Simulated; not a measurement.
## From PBE to G0W0: BaTiO3 (Pm-3m)

Wanted: the gap of BaTiO3 (Pm-3m) with a many-body correction, and the time that it takes.

Calculated with an electronic-structure code; PBE, then G0W0 on it, plane waves, PAW.

**What was measured.**

- Gap 3.2 eV: optical gap from first-derivative diffuse reflectance spectrum; UV-vis diffuse reflectance; powder (“Influence of Rapid Heat Treatment on the Photocatalytic Activity and Stability of Barium Titanates Against a Broad Range of Pollutants”, 2024, pmc:11596716).

- Gap 3.28 eV: optical gap from first-derivative diffuse reflectance spectrum; UV-vis diffuse reflectance; powder (commercial cubic reference powder, crystallite size 31.8 nm) (“Influence of Rapid Heat Treatment on the Photocatalytic Activity and Stability of Barium Titanates Against a Broad Range of Pollutants”, 2024, pmc:11596716).

### Step 1. Starting point

Symmetry: Pm-3m, No. 221, cubic system. The conventional cell has a = 4.006 Å, b = 4.006 Å, c = 4.006 Å, α = 90.00°, β = 90.00°, γ = 90.00°. Nearest to Ba lie 12 O at 2.83 Å. Ti has 6 O at 2.00 Å nearest. Nearest to O lie 2 Ti at 2.00 Å and 4 Ba at 2.83 Å. Farther neighbours and most contacts between anions are not listed.

The cell and positions come from the Crystallography Open Database and are kept as given unless a step says otherwise. Spin-orbit coupling is left out unless a step names it. The default PAW set here is soft_1. Its files were made with PBE.

### Step 2. The PBE band structure

Levels along a band path and on the mesh show where this functional puts the band edges.

This step: DFT, PBE, plane waves, PAW.

Input file input.yaml:

```yaml
crystal:
  lattice:
    - [4.006, 0.0, 0.0]
    - [0.0, 4.006, 0.0]
    - [0.0, 0.0, 4.006]
  atoms:
    - { symbol: Ba, position: [0.5, 0.5, 0.5] }
    - { symbol: Ti, position: [0.0, 0.0, 0.0] }
    - { symbol: O, position: [0.5, 0.0, 0.0] }
    - { symbol: O, position: [0.0, 0.5, 0.0] }
    - { symbol: O, position: [0.0, 0.0, 0.5] }
kpoints:
  mp_grid: { grid: [6, 6, 6] }
  band_path:
    path:
      - [[0.0, 0.0, 0.0], [0.0, 0.5, 0.0], [0.5, 0.5, 0.0], [0.0, 0.0, 0.0], [0.5, 0.5, 0.5], [0.0, 0.5, 0.0]]
      - [[0.5, 0.5, 0.5], [0.5, 0.5, 0.0]]
    npoints: 10
hamiltonian:
  xc: pbe
  pseudopotentials: { kind: paw, paw: { folder: "./paw" } }
scf:
  occupations: { method: fermi_dirac, width: 0.02 }
  n_extra_bands: 5
output:
  eigenvalues: true
  write_density: true
  write_potential: true
  elf: true
  volumetric_format: npy
```

Command:

```
$ dft run input.yaml --threads 3 --pin off --max-ram 92160MiB --backend cuda --events-out ev --progress --plain --runs-dir out --devices 1 --max-vram 13GiB
```

Numbers of over 12 decimals in the logs are rounded to 6 here.

Log:

```text
scf.n_extra_bands = 5 over 20 filled bands (N_el = 40.0): the run solves 25 bands
GPUs: using 1 of 1 available (devices: 1).
Engine: dft, x86_64-unknown-linux-gnu
Pseudopotentials: kind: paw
Pseudopotential: Ba, paw, valence charge 10, recommended cutoff 420 eV (normal), <dir>
Pseudopotential: Ti, paw, valence charge 12, recommended cutoff 420 eV (normal), <dir>
Pseudopotential: O, paw, valence charge 6, recommended cutoff 420 eV (normal), <dir>
Functional definition: PBE
  parameter kappa = 0.804
  parameter beta = 0.066725
  exchange = pbe_x(kappa = kappa, mu = beta*pi^2/3)
  correlation = pbe_c(beta = beta)
device memory: the entry about to start is reckoned to put 0.9 GiB on a device that reports 59.2 GiB free (of which the cap on the GPU budget leaves the run 13.0 GiB)
GPU FFT provider: cuFFT
GPU libraries: cuBLAS 13.8.2, cuFFT 12.4.0, cuSOLVER 12.3.4
Crystal: 5 atoms, lattice volume = 64.288 Å³
Basis set: ecut = 420 eV, 1237 PW (Γ)
Bands: 25, of which v1, the nominal top of the filled ones, is band 20 counted from 1 (19 counted from 0)
Symmetry: 48 space group operations
Space group: Pm-3m (ITA 221), of the structure as read, at distance tolerance 4.0e-5 Å
k-points: 20 of 216
Non-local potential: Ba, projectors of the file, l = 0: 3, l = 1: 2, l = 2: 2, l = 3: 2
Non-local potential: Ti, projectors of the file, l = 0: 3, l = 1: 2, l = 2: 3, l = 3: 1
Non-local potential: O, projectors of the file, l = 0: 2, l = 1: 2, l = 2: 1
PAW form: soft (Blöchl's): semilocal exchange-correlation on the pseudo side does not see the compensation charge
PAW one-centre angular grid: Ba, 194 points (default); XC on 64 Gauss nodes
PAW one-centre angular grid: Ti, 590 points (default); XC on 64 Gauss nodes
PAW one-centre angular grid: O, 110 points (default); XC on 64 Gauss nodes
Initial density: superposition of atomic densities (chi_scale 0.1, normalization cell, long waves kept (reshape's long-wave potential 0.00 eV rms))
Initial wavefunctions: pseudopotential atomic-orbital guess
GPU buffer pool allocated for 19683 grid points (all kernels)
GPU transforms: local potential and band sums: pruned to the plane-wave sphere, on 27×27×27
Functional: x = pbe(κ = 0.804, μ = 0.219515), c = pbe(β = 0.066725)
SCF iter   1: F=—  HF=-10160.060847 eV  |F-HF|=—  |Δ(HF+E_count)|=         —  Δρ=5.07e-2  dr2=2.04e0  ethr=3.10e-3  ⟨swp⟩=8.1  Hψ=2527  notcnv=0
preconditioner: auto → Resta (q_TF=auto, 2.521 Å⁻¹)  ε∞=5.8  [insulator: Δε(μ)=2.348 eV  Ē_g=11.545 eV  σ=0.020 eV  W_gap=1.00  n_scr=18 (ndim 8)  ℏωp=25.4 eV  f_vac=0.000  D(μ)=0.00/eV (n_scr^D=0)  ε∞_Penn≈5.8]
SCF iter   2: F=—  HF=-10159.821113 eV  |F-HF|=—  |Δ(HF+E_count)|=   2.40e-1  Δρ=2.75e-2  dr2=7.44e-1  ethr=3.10e-3  ⟨swp⟩=2.5  Hψ=926  notcnv=0  defer=20
SCF iter   3: F=—  HF=-10159.734732 eV  |F-HF|=—  |Δ(HF+E_count)|=   8.64e-2  Δρ=7.84e-3  dr2=3.64e-2  ethr=1.86e-3  ⟨swp⟩=2.3  Hψ=1489  notcnv=0  defer=20
SCF iter   4: F=—  HF=-10159.730877 eV  |F-HF|=—  |Δ(HF+E_count)|=   3.86e-3  Δρ=2.17e-3  dr2=2.26e-3  ethr=9.11e-5  ⟨swp⟩=2.3  Hψ=858  notcnv=0  defer=20
SCF iter   5: F=—  HF=-10159.732002 eV  |F-HF|=—  |Δ(HF+E_count)|=   1.12e-3  Δρ=4.59e-4  dr2=1.13e-4  ethr=5.64e-6  ⟨swp⟩=2.0  Hψ=812  notcnv=0  defer=20
SCF iter   6: F=—  HF=-10159.732096 eV  |F-HF|=—  |Δ(HF+E_count)|=   9.44e-5  Δρ=8.99e-5  dr2=5.68e-6  ethr=2.81e-7  ⟨swp⟩=2.2  Hψ=802  notcnv=0  defer=20
SCF iter   7: F=—  HF=-10159.732203 eV  |F-HF|=—  |Δ(HF+E_count)|=   1.07e-4  Δρ=2.11e-5  dr2=3.35e-7  ethr=1.42e-8  ⟨swp⟩=2.5  Hψ=867  notcnv=0  defer=20
SCF iter   8: F=-10159.732203 eV  HF=-10159.732203 eV  |F-HF|=4.63e-9  |Δ(HF+E_count)|=   2.01e-7  Δρ=3.57e-6  dr2=1.15e-8  ethr=2.50e-10  ⟨swp⟩=7.4  Hψ=1451  notcnv=0
SCF 1 converged in 8 iterations: F = -10159.732203 eV  dr2 = 1.15e-8
  greatest PAW one-centre occupation: 0.999 electrons in one spin orbital (limit 2), on the Ti atom at site 1 (counted from 0), in its partial waves of l = 0
device memory: the entry about to start is reckoned to put 1.5 GiB on a device that reports 61.3 GiB free (of which the cap on the GPU budget leaves the run 13.0 GiB)
NSCF: frozen V_eff on 62 k-points, pencils in batches of 32, up to order 112
SCF converged after 8 iterations
Free energy (F): -10159.732203 eV
Harris-Foulkes:  -10159.732203 eV  (|F-HF|=4.63e-9)
Internal energy: -10159.732203 eV  (E = F + TS)
E sigma→0 (E₀):  -10159.732203 eV
Fermi energy:    11.142871 eV
--- Per-component energies (eV) ---
  E_band       = -142.960246
  E_kinetic    = 946.245679
  E_local      = -2175.919642  (includes V_loc(G=0)·N_el)
  E_nonlocal   = 307.149171
  E_hartree    = 836.299743
  E_xc         = -532.789765
  E_vxc        = -552.564451  (∫ρ·V_xc dr)
  E_paw        = -6722.313335  (= ΣΔE_a)
  E_vpaw       = -340.469211  (= ΣTr[D̂ρ^β])
  E_aug_tail   = 0.002149  (compensation charges beyond the density's cutoff)
  E_ewald      = -2818.406203
  E_smearing   = -0.000000  (= −TS)
  E_closure    = -0.000000  (closes the sum)
  Σ components = -10159.732203   (vs F -10159.732203, Δ=0.00e0)
--- Band table (eV; the first three rows and the last of 20) ---
  k-point 0: bands = [... 16 lower, 9.1317, 10.1301, 10.1301, 10.1301, 12.0416, 12.0416, 12.0416, 14.1852, ... 1 higher]
  k-point 1: bands = [... 16 lower, 8.9191, 9.5073, 9.9469, 9.9469, 12.0723, 12.5510, 12.5510, 14.1865, ... 1 higher]
  k-point 2: bands = [... 16 lower, 8.5496, 8.6676, 9.6787, 9.6787, 12.1355, 13.3789, 13.3789, 14.1888, ... 1 higher]
  k-point 19: bands = [... 16 lower, 7.8964, 10.2331, 10.2331, 10.2331, 14.4261, 14.4261, 14.4261, 17.0642, ... 1 higher]
```

It took 17 s on 1 × NVIDIA H100 80GB HBM3 (shared by 6 runs) with 3 threads of AMD EPYC 7R13 (Zen 3), shared host; peak memory 0.93 GiB; 3.1 s of CPU time.

The column dr2 measures how far the density is from self-consistency, as an energy; F and HF (Harris–Foulkes) agree once it is small.

This step gave:

- filled bands: 20
- gap: 1.809 eV
- valence top at: R
- conduction bottom at: Γ
- least direct gap: 1.912 eV

Over mesh and path the gap is 1.809 eV, from k = (0.500, 0.500, 0.500) to k = Γ. The least direct gap found is 1.912 eV, at k = Γ.

Electronic bands along the path, in eV, zero at the top of the highest nominally filled band:

```
    point  band 17  band 18  band 19  band 20  band 21  band 22  band 23  band 24
        Γ    -1.10    -0.10    -0.10    -0.10     1.81     1.81     1.81     3.95
  halfway    -1.51    -1.19    -0.43    -0.43     1.87     2.75     2.75     3.95
        X    -1.80    -1.80    -0.67    -0.67     1.94     3.52     3.52     3.96
  halfway    -1.33    -1.25    -1.07    -0.47     2.80     3.53     3.65     4.62
        M    -1.69    -0.83    -0.83    -0.05     3.54     3.54     3.96     4.80
  halfway    -1.45    -0.99    -0.91    -0.45     2.71     2.84     3.10     4.52
        Γ    -1.10    -0.10    -0.10    -0.10     1.81     1.81     1.81     3.95
  halfway    -2.29    -0.68    -0.68    -0.58     3.19     3.21     3.21     5.93
        R    -2.34     0.00     0.00     0.00     4.19     4.19     4.19     6.83
  halfway    -2.12    -0.87    -0.57    -0.48     3.30     3.74     3.75     5.88
        X    -1.80    -1.80    -0.67    -0.67     1.94     3.52     3.52     3.96
jump to R    -2.34     0.00     0.00     0.00     4.19     4.19     4.19     6.83
  halfway    -2.42    -0.50    -0.50    -0.02     3.84     3.84     4.07     6.22
        M    -1.69    -0.83    -0.83    -0.05     3.54     3.54     3.96     4.80
```

ELF in the ac plane at fractional y = 0.000, with atoms of Ti and O within 0.2 Å of it. It is the smooth field of the valence electrons, not physical close to the nuclei.

Values, 14 rows by 14 columns, each cell a mean:
```
0.69 0.75 0.56 0.20 0.57 0.80 0.66 0.55 0.74 0.79 0.35 0.27 0.70 0.73
0.74 0.68 0.34 0.13 0.50 0.77 0.80 0.79 0.81 0.74 0.29 0.15 0.50 0.70
0.33 0.24 0.10 0.08 0.27 0.55 0.72 0.74 0.67 0.49 0.16 0.07 0.15 0.27
0.37 0.34 0.24 0.13 0.11 0.23 0.41 0.45 0.35 0.19 0.09 0.16 0.29 0.35
0.79 0.79 0.67 0.40 0.10 0.05 0.07 0.09 0.06 0.06 0.19 0.49 0.74 0.79
0.67 0.77 0.79 0.61 0.19 0.05 0.03 0.02 0.03 0.06 0.35 0.67 0.81 0.74
0.35 0.64 0.81 0.69 0.27 0.06 0.01 0.00 0.02 0.09 0.45 0.74 0.79 0.55
0.52 0.71 0.80 0.66 0.24 0.05 0.02 0.01 0.03 0.07 0.41 0.72 0.80 0.66
0.79 0.80 0.72 0.47 0.12 0.05 0.05 0.06 0.05 0.05 0.23 0.55 0.77 0.80
0.58 0.56 0.42 0.22 0.08 0.12 0.24 0.27 0.19 0.10 0.11 0.27 0.50 0.57
0.24 0.18 0.10 0.08 0.22 0.47 0.66 0.69 0.61 0.40 0.13 0.08 0.13 0.20
0.63 0.52 0.21 0.10 0.42 0.72 0.80 0.81 0.79 0.67 0.24 0.10 0.34 0.56
0.73 0.75 0.52 0.18 0.56 0.80 0.71 0.64 0.77 0.79 0.34 0.24 0.68 0.75
0.60 0.73 0.63 0.24 0.58 0.79 0.52 0.35 0.67 0.79 0.37 0.33 0.74 0.69
```
Columns run along a (4.0 Å), rows up along c (4.0 Å). Atoms in or near the plane, at fractional coordinates: Ti at (0.00, 0.00), O at (0.50, 0.00), O at (0.00, 0.50).

Valence density in the ac plane at fractional y = 0.000, with atoms of Ti and O within 0.2 Å of it. It is the smooth field of the valence electrons, not physical close to the nuclei.

Ten even steps from '0' (0 e/Å³) to '9' (11 e/Å³), each cell a mean:
```
86100145310036
42000022100013
00000000000000
00000000000000
11000000000001
42000000000013
74100000000025
53100000000024
21000000000001
00000000000000
00000000000000
21000011000001
75100134210026
97200257410048
```
Columns run along a (4.0 Å), rows up along c (4.0 Å). Atoms in or near the plane, at fractional coordinates: Ti at (0.00, 0.00), O at (0.50, 0.00), O at (0.00, 0.50).

### Step 3. G0W0 on the 4×4×4 mesh

G0W0 replaces the xc potential by a self-energy built once from the orbitals of the start. Levels are corrected in the window of bands that the input names, at points of the mesh.

This step: G0W0 on PBE, plane waves, PAW.

input.yaml, the sections that differ from step 2:

```yaml
kpoints:
  mp_grid: { grid: [4, 4, 4] }
scf:
  occupations: { method: fixed }
gw:
  n_empty_bands: 509
  ecut_chi: 230.0
  qp_bands: [v2, c2]
  qp_kpoints: band_edges
  screening: { model: contour_deformation }
# crystal, hamiltonian: as in step 2
# output: removed
```

Log:

```text
GPUs: using 1 of 1 available (devices: 1).
[...]
GPU FFT provider: cuFFT
GPU libraries: cuBLAS 13.8.2, cuFFT 12.4.0, cuSOLVER 12.3.4
Crystal: 5 atoms, lattice volume = 64.288 Å³
Basis set: ecut = 420 eV, 1237 PW (Γ)
Bands: 25, of which v1, the nominal top of the filled ones, is band 20 counted from 1 (19 counted from 0)
Symmetry: 48 space group operations
[...]
k-points: 10 of 64
[...]
GPU buffer pool allocated for 19683 grid points (all kernels)
[...]
SCF iter   1: F=—  HF=-10160.049957 eV  |F-HF|=—  |Δ(HF+E_count)|=         —  Δρ=5.09e-2  dr2=2.06e0  ethr=3.10e-3  ⟨swp⟩=4.5  Hψ=957  notcnv=0  defer=17
[...]
SCF iter   8: F=-10159.715939 eV  HF=-10159.715939 eV  |F-HF|=4.77e-8  |Δ(HF+E_count)|=   1.09e-6  Δρ=9.41e-6  dr2=7.39e-8  ethr=2.50e-10  ⟨swp⟩=6.9  Hψ=1171  notcnv=0
SCF 1 converged in 8 iterations: F = -10159.715939 eV  dr2 = 7.39e-8
[...]
NSCF: frozen V_eff on 10 k-points, pencils in batches of 32, up to order 100
the band table was solved once the SCF had ended and its energy, with any forces and stress, was formed, with the checks that follow a solve (1109 applications of the Hamiltonian). They found nothing against the state; the energy, forces and stress were not computed again (output.eigenvalues in the input reference)
[...]
NSCF: frozen V_eff on 10 k-points
G₀W₀ screening: q 1/10
[... further progress lines ...]
SCF converged after 8 iterations
Free energy (F): -10159.715939 eV
[...]
Internal energy: -10159.715939 eV  (E = F + TS)
E sigma→0 (E₀):  -10159.715939 eV
Fermi energy:    10.237247 eV
[...]
--- Band table (eV; the first three rows and the last of 10) ---
  k-point 0: bands = [... 16 lower, 9.1355, 10.1341, 10.1341, 10.1341, 12.0283, 12.0283, 12.0283, 14.1698, ... 1 higher]
  k-point 1: bands = [... 16 lower, 8.7298, 9.0479, 9.8070, 9.8070, 12.0900, 12.9724, 12.9724, 14.1722, ... 1 higher]
  k-point 2: bands = [... 16 lower, 8.4306, 8.4306, 9.5693, 9.5693, 12.1541, 13.7397, 13.7397, 14.1745, ... 1 higher]
  k-point 9: bands = [... 16 lower, 7.8966, 10.2372, 10.2372, 10.2372, 14.4133, 14.4133, 14.4133, 17.0654, ... 1 higher]
--- G₀W₀: contour deformation, 7 samples at zero and on the imaginary axis and 1 off it, 64 q-points, 509 empty bands' worth ---
  eigenvalues of the whole cell's RPA ε∞ on this k-mesh (on a slab, of 1 + 4πα/V) = 6.9892, 6.9892, 6.9892; static W/v taken at q = 0 is 0.143079
  bands read: the sum over 529 bands ends inside a degenerate multiplet in 1 slot, whose members it reads at an even weight; the widest, k=2: bands 529 to 530 (counted from 1) at 1/2 each
  gw.qp_kpoints: band_edges: 9 of 10 stored k-points solved, in 1 pass; an edge of the gap read off the rows below is read off those points alone
    valence top: of the k-points left out ik 6 came nearest to being solved in a further pass, in band 20 (counted from 1, as in the quasiparticle table): it holds the edge there only if its correction is more favourable than any solved in that band by at least 0.582 eV; those differ by 0.060 eV
    conduction bottom: of the k-points left out ik 6 came nearest to being solved in a further pass, in band 21 (counted from 1, as in the quasiparticle table): it holds the edge there only if its correction is more favourable than any solved in that band by at least 1.385 eV; those differ by 0.037 eV
    ik  band        ε_KS         Σx   Σc(E_QP)       V_xc       Z   E_QP_lin       E_QP  E_QP is
     0    19     10.1341   -26.0321     4.2579   -21.2782  0.7134     9.6324     9.6381  root
     0    20     10.1341   -26.0321     4.2579   -21.2782  0.7134     9.6324     9.6381  root
     0    21     12.0283   -12.6294    -6.7222   -20.2840  0.7231    12.9815    12.9608  root
     0    22     12.0283   -12.6294    -6.7222   -20.2840  0.7231    12.9815    12.9608  root
     1    19      9.8070   -25.6946     4.2197   -20.9726  0.7109     9.2986     9.3048  root
     1    20      9.8070   -25.6946     4.2197   -20.9726  0.7109     9.2986     9.3048  root
     1    21     12.0900   -12.7517    -6.8178   -20.5201  0.7203    13.0625    13.0405  root
     1    22     12.9724   -14.1585    -6.6994   -21.7815  0.6995    13.9209    13.8959  root
     2    19      9.5693   -25.7420     4.4057   -20.8008  0.7089     9.0263     9.0338  root
     2    20      9.5693   -25.7420     4.4057   -20.8008  0.7089     9.0263     9.0338  root
     2    21     12.1541   -12.8869    -6.9208   -20.7773  0.7174    13.1472    13.1237  root
     2    22     13.7397   -14.7923    -7.2869   -23.0285  0.6740    14.7241    14.6890  root
     3    19      9.3283   -25.0672     3.9870   -20.5857  0.7091     8.8274     8.8338  root
     3    20      9.7879   -25.4639     4.4471   -20.5136  0.7016     9.2778     9.2848  root
     3    21     12.9293   -13.9676    -6.8018   -21.7040  0.7008    13.8897    13.8639  root
     3    22     13.0634   -14.3127    -6.8132   -22.0627  0.6953    14.0263    14.0002  root
     4    19      9.1662   -24.8910     4.5301   -19.8373  0.6933     8.6336     8.6426  root
     4    20      9.7684   -25.2167     4.5368   -20.1726  0.6984     9.2540     9.2612  root
     4    21     13.0238   -14.1504    -6.9025   -22.0001  0.6965    13.9977    13.9709  root
     4    22     13.7484   -14.7581    -7.3500   -23.0608  0.6733    14.7367    14.7010  root
     5    19      9.4061   -25.2060     4.5475   -20.1102  0.6982     8.8486     8.8578  root
     5    20     10.1889   -25.7270     4.6019   -20.6359  0.7015     9.6936     9.6998  root
     5    21     13.7583   -14.7451    -7.3976   -23.0977  0.6727    14.7494    14.7134  root
     5    22     13.7583   -14.7451    -7.3976   -23.0977  0.6727    14.7494    14.7134  root
     7    19      9.6704   -25.1242     4.6040   -19.9973  0.6974     9.1396     9.1477  root
     7    20      9.7558   -25.0658     4.5638   -20.0029  0.6971     9.2497     9.2568  root
     7    21     13.5243   -14.3809    -7.2039   -22.5335  0.6835    14.5038    14.4730  root
     7    22     13.9560   -14.2508    -7.6390   -22.8412  0.6717    14.9447    14.9073  root
     8    19      9.7354   -25.2357     4.6044   -20.1163  0.6981     9.2129     9.2205  root
     8    20     10.2132   -25.7866     4.6007   -20.7033  0.7017     9.7247     9.7307  root
     8    21     14.0599   -14.7032    -7.6443   -23.2981  0.6657    15.0492    15.0105  root
     8    22     14.0599   -14.7032    -7.6443   -23.2981  0.6657    15.0492    15.0105  root
     9    19     10.2372   -25.8486     4.6000   -20.7734  0.7018     9.7563     9.7620  root
     9    20     10.2372   -25.8486     4.6000   -20.7734  0.7018     9.7563     9.7620  root
     9    21     14.4133   -14.7030    -8.0501   -23.7019  0.6507    15.4019    15.3620  root
     9    22     14.4133   -14.7030    -8.0501   -23.7019  0.6507    15.4019    15.3620  root
```

Elapsed: 27 s, on 1 × NVIDIA H100 80GB HBM3 (shared by 6 runs) with 3 threads; peak memory 1.6 GiB.

Numbers from this step:

```
bands summed                                    : 529
RPA ε∞ on this mesh (eigenvalues)               : 6.989, 6.989, 6.989
plane waves in the screening matrix             : 485
q-points in the mesh                            : 64
G0W0 gap over the corrected points              : 3.199 eV
k of the valence top                            : -0.5, -0.5, -0.5
k of the conduction bottom                      : 0, 0, 0
starting gap on the mesh                        : 1.791 eV
Z at the valence top                            : 0.7018
Z at the conduction bottom                      : 0.7231
least direct G0W0 gap over the corrected points : 3.323 eV
```

Over 9 of 10 irreducible mesh points the G0W0 gap is 3.199 eV, from k = (-0.500, -0.500, -0.500) to k = Γ. The PBE gap of this run on the mesh is 1.791 eV. The two states that bound the G0W0 gap lie that far apart at the start, so the correction of the gap is 3.199 − 1.791 = +1.408 eV. The start of this run differs from the step before in mesh (6×6×6 and 4×4×4).

Labels follow the order of the start: v1 is the top filled band, c1 the lowest empty one; levels that stay degenerate share a row, the window can cut a multiplet, doubted levels are not marked in this list, bands outside the window were not corrected, and the list may be a part of the corrected levels. The levels before and after the correction (eV, zero at the valence-band top of each column):

```
           conduction bottom  valence top
Kohn-Sham               1.79         0.00
     G0W0               3.20         0.00
```

```
                            level  occupation  energy (eV)
Kohn-Sham                 Γ v2-v1           2       -0.103
Kohn-Sham                 Γ c1-c2           0        1.791
Kohn-Sham  (-0.5 -0.5 -0.5) v2-v1           2        0.000
Kohn-Sham  (-0.5 -0.5 -0.5) c1-c2           0        4.176
     G0W0                 Γ v2-v1           2       -0.124
     G0W0                 Γ c1-c2           0        3.199
     G0W0  (-0.5 -0.5 -0.5) v2-v1           2        0.000
     G0W0  (-0.5 -0.5 -0.5) c1-c2           0        5.600
```

The parts of the quasiparticle energy for the two states that bound the G0W0 gap, in eV on the run's own scale (QP = start + Σx + Σc − Vxc, with Σc at the quasiparticle energy):

```
             edge                         k  band   start       Σx      Σc      Vxc      Z      QP
      valence top  (-0.500, -0.500, -0.500)    19  10.237  −25.849   4.600  −20.773  0.702   9.762
conduction bottom                         Γ    21  12.028  −12.629  −6.722  −20.284  0.723  12.961
```

[end of part 1 of 2]

[Paths, hosts, dates, memory and timing lines, banners, echoed tables and standing remarks are left out of the program output.]

[Logs are printed without paths, hosts, clocks, repeated set-up lines and the standing remarks that a program may print on its own settings, such as how far it seeks lower states.]

[Runs of the session that timed out or met a known fault of the program may be left out.]

[Cells called generated may have been cut or substituted from an entry of the Crystallography Open Database or the Materials Project.]

[Hosts, paths, dates, database ids (printed as entryN), source tags and the programs' standing remarks are cut or masked in the printed files.]

[Where an RPA ε∞ is given, it is that of the G0W0 mesh and is not shown converged in it. Names of k-points follow the symmetry that the program found, which can be lower than the space group named. Band edges on a path are those of the sampled points; other points can move an edge, and change direct to indirect where valleys lie close.]

[Hybrid gaps are those of their k-mesh and are not shown converged in it.]
